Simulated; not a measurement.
# Al2O3 (R-3): settings compared

Aim: see how the results for Al2O3 move with the level of theory and the settings. Levels: PBEsol, r2SCAN. Tasks: band structure.

Program: an electronic-structure code. These are calculated values, not measurements. Logs are shortened: lines on timing, memory, paths and dates and some standing lists are left out, and cuts for length are marked.

**1. The structure**

Symmetry: R-3, No. 148, trigonal system. Conventional cell: a = 4.798 Å, b = 4.798 Å, c = 13.388 Å, α = 90.00°, β = 90.00°, γ = 120.00°. Around Al (site symmetry 3) lie 6 O at 1.83 to 2.00 Å. Al (site symmetry -3) has 6 O at 1.92 Å as nearest neighbours. Around Al (site symmetry -3) lie 6 O at 1.91 Å. O (site symmetry 1) is surrounded by 4 Al at 1.83 to 2.00 Å.

Measurements of this composition are mostly on another form, of space group No. 167.

**2. Band structure, PBEsol**

The input, input.yaml:

```yaml
crystal:
  lattice:
    - [2.3988000139, 1.3849478338, 4.4627087]
    - [-2.3988000139, 1.3849478338, 4.4627087]
    - [0.0, -2.7698956675, 4.4627087]
  atoms:
    - { symbol: Al, position: [0.69319815, 0.69319815, 0.69319815] }
    - { symbol: Al, position: [0.30680185, 0.30680185, 0.30680185] }
    - { symbol: Al, position: [0.5, 0.5, 0.5] }
    - { symbol: Al, position: [0.0, 0.0, 0.0] }
    - { symbol: O, position: [0.10797252, 0.39603771, 0.72036147] }
    - { symbol: O, position: [0.27963853, 0.89202748, 0.60396229] }
    - { symbol: O, position: [0.60396229, 0.27963853, 0.89202748] }
    - { symbol: O, position: [0.39603771, 0.72036147, 0.10797252] }
    - { symbol: O, position: [0.72036147, 0.10797252, 0.39603771] }
    - { symbol: O, position: [0.89202748, 0.60396229, 0.27963853] }
hamiltonian:
  xc: pbesol
  pseudopotentials: { kind: paw }
kpoints:
  mp_grid: { grid: [7, 7, 7] }
  band_path:
    path:
      - [[0.0, 0.0, 0.0], [0.5, 0.0, 0.0], [0.5, 0.2308730922, -0.2308730922]]
      - [[0.7691269078, 0.5, 0.2308730922], [0.5, 0.5, 0.5], [0.0, 0.0, 0.0], [0.3654365461, 0.0, -0.3654365461]]
      - [[0.6345634539, 0.3654365461, 0.0], [0.5, 0.5, 0.0], [0.6345634539, 0.6345634539, 0.2308730922], [0.5, 0.5, 0.5]]
      - [[0.5, 0.0, 0.0], [0.7691269078, 0.3654365461, 0.3654365461]]
    npoints: 10
scf:
  occupations: { method: fermi_dirac, width: 0.05 }
  n_extra_bands: 25
output:
  forces: true
  stress: true
  eigenvalues: true
  fatbands: true
  write_density: true
  write_potential: true
  elf: true
  volumetric_format: npy
```

Potentials or basis: built-in PAW.

The run is started by

```console
> dft run input.yaml --threads 4 --pin off --max-ram 11264MiB --backend cpu --events-out ev --progress --plain --runs-dir out
```

The program printed:

```text
Warning: RAYON_NUM_THREADS=4 ignored (pool sized by the plan → 4); use --threads N
scf.n_extra_bands = 25 over 24 filled bands (N_el = 48.0): the run solves 49 bands
Engine: dft, x86_64-unknown-linux-gnu
Pseudopotentials: kind: paw
Pseudopotential: Al, paw, valence charge 3, recommended cutoff 420 eV (normal), Al.paw
Pseudopotential: O, paw, valence charge 6, recommended cutoff 420 eV (normal), O.paw
Functional definition: PBEsol
  exchange = pbesol_x
  correlation = pbesol_c
Crystal: 10 atoms, lattice volume = 88.956 Å³
Basis set: ecut = 420 eV, 1725 PW (Γ), exchange–correlation on 72×72×72 points (8 copies of the dense FFT grid, shifted against one another)
Bands: 49, of which v1, the nominal top of the filled ones, is band 24 counted from 1 (23 counted from 0)
Symmetry: 6 space group operations
Space group: R-3 (ITA 148), of the structure as read, at distance tolerance 4.5e-5 Å
k-points: 60 of 343
Non-local potential: Al, projectors of the file, l = 0: 2, l = 1: 2, l = 2: 1
Non-local potential: O, projectors of the file, l = 0: 2, l = 1: 2, l = 2: 1
PAW form: soft (Blöchl's): semilocal exchange-correlation on the pseudo side does not see the compensation charge
PAW frozen core: Al, regenerated for the run's functional, and the local potential with it (the file was generated under x = pbe(κ = 0.804, μ = 0.2195149727645171), c = pbe(β = 0.06672455060314922))
PAW frozen core: O, regenerated for the run's functional, and the local potential with it (the file was generated under x = pbe(κ = 0.804, μ = 0.2195149727645171), c = pbe(β = 0.06672455060314922))
PAW one-centre angular grid: Al, 110 points (default); XC on 64 Gauss nodes
PAW one-centre angular grid: O, 110 points (default); XC on 64 Gauss nodes
Initial density: superposition of atomic densities (neutral atoms: chi_scale 0, normalization atom), corrected by the library's trained network
Initial wavefunctions: pseudopotential atomic-orbital guess
Functional: x = pbesol(κ = 0.804, μ = 0.12345679012345678), c = pbesol(β = 0.046)
SCF iter   1: F=—  HF=-5478.164746 eV  |F-HF|=—  |Δ(HF+E_count)|=         —  Δρ=1.54e-2  dr2=1.58e-1  ethr=1.77e-3  ⟨swp⟩=6.0  Hψ=14564  notcnv=0  defer=465
preconditioner: auto → Resta (q_TF=auto, 2.462 Å⁻¹)  ε∞=2.8  [insulator: Δε(μ)=5.847 eV  Ē_g=20.522 eV  σ=0.050 eV  W_gap=1.00  n_scr=20 (ndim 8)  ℏωp=27.3 eV  f_vac=0.004  D(μ)=0.00/eV (n_scr^D=0)  ε∞_Penn≈2.8]
SCF iter   2: F=—  HF=-5478.122241 eV  |F-HF|=—  |Δ(HF+E_count)|=   4.25e-2  Δρ=5.93e-3  dr2=2.74e-2  ethr=3.29e-4  ⟨swp⟩=2.3  Hψ=3971  notcnv=0  defer=1129
SCF iter   3: F=—  HF=-5478.115441 eV  |F-HF|=—  |Δ(HF+E_count)|=   6.80e-3  Δρ=1.05e-3  dr2=4.56e-4  ethr=5.70e-5  ⟨swp⟩=2.0  Hψ=3295  notcnv=0  defer=1129
SCF iter   4: F=—  HF=-5478.115447 eV  |F-HF|=—  |Δ(HF+E_count)|=   6.13e-6  Δρ=3.40e-4  dr2=8.50e-5  ethr=9.49e-7  ⟨swp⟩=2.0  Hψ=3072  notcnv=0  defer=1129
SCF iter   5: F=—  HF=-5478.115448 eV  |F-HF|=—  |Δ(HF+E_count)|=   6.79e-7  Δρ=5.98e-5  dr2=2.08e-6  ethr=1.77e-7  ⟨swp⟩=2.0  Hψ=2890  notcnv=0  defer=1129
SCF iter   6: F=-5478.115449 eV  HF=-5478.115449 eV  |F-HF|=3.74e-8  |Δ(HF+E_count)|=   9.61e-7  Δρ=8.65e-6  dr2=6.60e-8  ethr=2.08e-10  ⟨swp⟩=15.2  Hψ=24456  notcnv=0
SCF 1 converged in 6 iterations: F = -5478.115449 eV  dr2 = 6.60e-8
NSCF: frozen V_eff on 94 k-points
SCF converged after 6 iterations
Free energy (F): -5478.115449 eV
Harris-Foulkes:  -5478.115449 eV  (|F-HF|=3.74e-8)
Internal energy: -5478.115449 eV  (E = F + TS)
E sigma→0 (E₀):  -5478.115449 eV
Fermi energy:    9.949937 eV
--- Per-component energies (eV) ---
  E_band       = 28.139976
  E_kinetic    = 1179.827742
  E_local      = -2136.808474  (includes V_loc(G=0)·N_el)
  E_nonlocal   = 326.939739
  E_hartree    = 792.215834
  E_xc         = -606.260787
  E_vxc        = -693.048572  (∫ρ·V_xc dr)
  E_paw        = -2736.962652  (= ΣΔE_a)
  E_vpaw       = -233.213645  (= ΣTr[D̂ρ^β])
  E_aug_tail   = 0.015136  (compensation charges beyond the density's cutoff)
  E_ewald      = -2297.370271
  E_core_change = 0.288284  (= ΣΔE_core)
  E_smearing   = -0.000000  (= −TS)
  E_closure    = 0.000000  (closes the sum)
  Σ components = -5478.115449   (vs F -5478.115449, Δ=0.00e0)
--- Forces (eV/Å), atoms counted from 1 ---
  atom   1  Al    -0.00000000     0.00000000     0.00751127
  atom   2  Al     0.00000000    -0.00000000    -0.00751127
  atom   3  Al     0.00000000     0.00000000     0.00000000
  atom   4  Al     0.00000000     0.00000000    -0.00000000
  atom   5  O      0.05413227    -0.03826867     0.13603267
  atom   6  O     -0.00607551    -0.06601425    -0.13603267
  atom   7  O      0.06020778     0.02774558    -0.13603267
  atom   8  O     -0.06020778    -0.02774558     0.13603267
  atom   9  O      0.00607551     0.06601425     0.13603267
  atom  10  O     -0.05413227     0.03826867    -0.13603267
  max |Σ_I F_I| component: 6.94e-18 eV/Å
--- Stress (GPa, compression-positive) ---
        2.766170       0.000008      -0.000000
       -0.000008       2.766170       0.000000
       -0.000000       0.000000       2.839284
  P = ⅓ Tr σ = 2.7905 GPa (27.905 kbar)
--- Band table (eV; the first three rows and the last of 60) ---
  k-point 0: bands = ["-12.2935", "-9.8678", "-9.5188", "-9.5188", "-9.5049", "-9.5049", "0.1996", "1.3258", "1.7322", "1.7322", "2.0213", "2.3419", "2.3419", "3.7786", "4.0492", "5.4723", "5.4723", "5.8775", "5.8775", "6.0917", "6.0917", "6.8264", "6.8541", "6.8541", "12.8326", "15.7497", "17.6782", "18.4529", "18.4529", "18.4748", "19.1927", "19.4931", "19.4931", "19.9813", "20.7458", "21.1502", "21.1502", "21.2796", "21.2796", "22.7416", "22.9683", "23.5736", "23.8018", "23.8018", "24.9486", "24.9486", "27.1928", "27.5164", "27.5164"]
  k-point 1: bands = ["-12.1913", "-9.9075", "-9.7144", "-9.6634", "-9.4237", "-9.3872", "0.2609", "1.1839", "1.5342", "1.6836", "2.2111", "2.5525", "2.6979", "4.0445", "4.3820", "5.1584", "5.3276", "5.7478", "5.8796", "5.9260", "5.9798", "6.5872", "6.8174", "6.8588", "13.2944", "16.0683", "17.2336", "18.0227", "18.2991", "18.5933", "19.0078", "19.4360", "19.7848", "20.0795", "20.5078", "21.0875", "21.1351", "21.2413", "21.5850", "22.4442", "22.8441", "23.2077", "24.0076", "24.2333", "24.3623", "25.1048", "26.5030", "26.8291", "27.5349"]
  k-point 2: bands = ["-11.8979", "-10.2812", "-9.8003", "-9.7282", "-9.4183", "-9.3377", "0.4131", "0.8850", "1.6320", "1.8106", "2.1598", "3.2029", "3.4206", "4.3916", "4.6605", "4.7468", "4.9953", "5.2366", "5.5653", "5.8414", "5.9921", "6.3238", "6.7274", "6.7861", "14.3272", "16.5947", "16.6950", "17.3483", "17.8445", "18.4127", "18.8496", "19.0954", "19.5878", "20.0829", "20.4639", "20.9940", "21.1146", "21.5150", "21.9257", "22.1030", "22.5746", "23.0695", "23.5863", "24.1986", "24.6655", "25.4728", "25.8139", "26.3704", "27.5822"]
  k-point 59: bands = ["-11.7994", "-10.4907", "-9.8015", "-9.7277", "-9.3862", "-9.3440", "0.8150", "1.3635", "2.0455", "2.2744", "2.6255", "2.7276", "3.2051", "3.8469", "4.1132", "4.5510", "4.8140", "5.0889", "5.5401", "5.6154", "5.8987", "5.9913", "6.6021", "6.7533", "15.2882", "15.4890", "17.3512", "18.0034", "18.5739", "18.8395", "19.0400", "19.2439", "19.6726", "19.7780", "19.9510", "21.1204", "21.1818", "21.5435", "21.6352", "22.3099", "22.7963", "23.0617", "23.2245", "23.7277", "23.7962", "24.4578", "26.8913", "26.9429", "27.9344"]
```

Wall time 15 s (4 threads of Intel Xeon at 2.50GHz (Skylake/Cascade Lake), shared host); peak memory 0.6 GiB.

What came out:

```
Free energy             : -5478.1154 eV
Pressure                : 2.8 GPa
Largest force           : 0.151 eV/Å
Band gap on the k mesh  : 5.96 eV, indirect (least direct gap 5.98 eV)
Band gap along the path : 5.95 eV, indirect (least direct gap 5.98 eV)
```

Forces in eV/Å, atoms in the order of the input:
```
Al   0.000  0.000  0.008
Al   0.000  0.000 -0.008
Al   0.000  0.000  0.000
Al   0.000  0.000  0.000
O    0.054 -0.038  0.136
O   -0.006 -0.066 -0.136
O    0.060  0.028 -0.136
O   -0.060 -0.028  0.136
O    0.006  0.066  0.136
O   -0.054  0.038 -0.136
```

Levels at the corners of the path, in eV from the valence-band top:
| point | band 22 | band 23 | band 24 | band 25 | band 26 | band 27 |
| --- | --- | --- | --- | --- | --- | --- |
| Γ | -0.05 | -0.02 | -0.02 | 5.95 | 8.87 | 10.80 |
| L | -0.90 | -0.24 | -0.23 | 9.02 | 9.14 | 9.38 |
| B1 | -0.79 | -0.53 | -0.31 | 9.07 | 9.36 | 9.73 |
| B | -0.79 | -0.53 | -0.31 | 9.07 | 9.36 | 9.73 |
| Z | -0.82 | -0.07 | -0.07 | 8.20 | 8.23 | 10.48 |
| Γ | -0.05 | -0.02 | -0.02 | 5.95 | 8.87 | 10.80 |
| X | -0.73 | -0.45 | -0.32 | 8.83 | 9.36 | 9.63 |
| Q | -0.73 | -0.45 | -0.32 | 8.83 | 9.36 | 9.63 |
| F | -0.78 | -0.45 | -0.40 | 9.21 | 9.23 | 9.86 |
| P1 | -0.75 | -0.62 | -0.33 | 9.37 | 9.39 | 9.77 |
| Z | -0.82 | -0.07 | -0.07 | 8.20 | 8.23 | 10.48 |
| L | -0.90 | -0.24 | -0.23 | 9.02 | 9.14 | 9.38 |
| P | -0.75 | -0.62 | -0.33 | 9.37 | 9.39 | 9.77 |

Caveat: the pressure holds a Pulay correction of +0.9 GPa for the finite cutoff; the PAW data sets come from PBE, with cores solved anew for the run's functional, which leaves a small shift of forces and pressure.

**3. Band structure, r2SCAN**

input.yaml: that of step 2 with these lines changed.

```diff
@@ -17,3 +17,3 @@
 hamiltonian:
-  xc: pbesol
+  xc: r2scan
   pseudopotentials: { kind: paw }
@@ -35,3 +35,3 @@
   eigenvalues: true
-  fatbands: true
+  fatbands: false
   write_density: true
```

Potentials or basis: built-in PAW.

The run is started by

```console
> dft run input.yaml --threads 4 --pin off --max-ram 11264MiB --backend cpu --events-out ev --progress --plain --runs-dir out
```

Wall time 24 s (4 threads of Intel Xeon at 2.50GHz (Skylake/Cascade Lake), shared host); peak memory 0.84 GiB.

Results (log left out):

```
Free energy             : -5589.8388 eV
Pressure                : 0.8 GPa
Largest force           : 0.043 eV/Å
Band gap on the k mesh  : 6.94 eV, indirect (least direct gap 6.95 eV)
Band gap along the path : 6.93 eV, indirect (least direct gap 6.95 eV)
```

Forces in eV/Å, atoms in the order of the input:
```
Al   0.000  0.000  0.017
Al   0.000  0.000 -0.017
Al   0.000  0.000  0.000
Al   0.000  0.000  0.000
O   -0.020 -0.022  0.031
O   -0.029  0.006 -0.031
O    0.010 -0.028 -0.031
O   -0.010  0.028  0.031
O    0.029 -0.006  0.031
O    0.020  0.022 -0.031
```

Stress tensor (GPa, compression positive):
```
0.76 0.00 0.00
0.00 0.76 0.00
0.00 0.00 0.85
```

Levels at the corners of the path, in eV from the valence-band top:
| point | band 22 | band 23 | band 24 | band 25 | band 26 | band 27 |
| --- | --- | --- | --- | --- | --- | --- |
| Γ | -0.05 | -0.03 | -0.03 | 6.93 | 9.99 | 12.00 |
| L | -0.90 | -0.24 | -0.24 | 10.03 | 10.15 | 10.52 |
| B1 | -0.80 | -0.53 | -0.32 | 10.14 | 10.38 | 10.87 |
| B | -0.80 | -0.53 | -0.32 | 10.14 | 10.38 | 10.87 |
| Z | -0.84 | -0.08 | -0.08 | 9.24 | 9.26 | 11.71 |
| Γ | -0.05 | -0.03 | -0.03 | 6.93 | 9.99 | 12.00 |
| X | -0.73 | -0.46 | -0.33 | 9.89 | 10.41 | 10.75 |
| Q | -0.73 | -0.46 | -0.33 | 9.89 | 10.41 | 10.75 |
| F | -0.77 | -0.45 | -0.41 | 10.23 | 10.31 | 11.04 |
| P1 | -0.76 | -0.62 | -0.34 | 10.40 | 10.43 | 10.92 |
| Z | -0.84 | -0.08 | -0.08 | 9.24 | 9.26 | 11.71 |
| L | -0.90 | -0.24 | -0.24 | 10.03 | 10.15 | 10.52 |
| P | -0.76 | -0.62 | -0.34 | 10.40 | 10.43 | 10.92 |

Caveat: the PAW data sets come from PBE, with cores solved anew for the run's functional, which leaves a small shift of forces and pressure. r2SCAN opens gaps a little over a GGA but as a rule still falls short of measured ones.
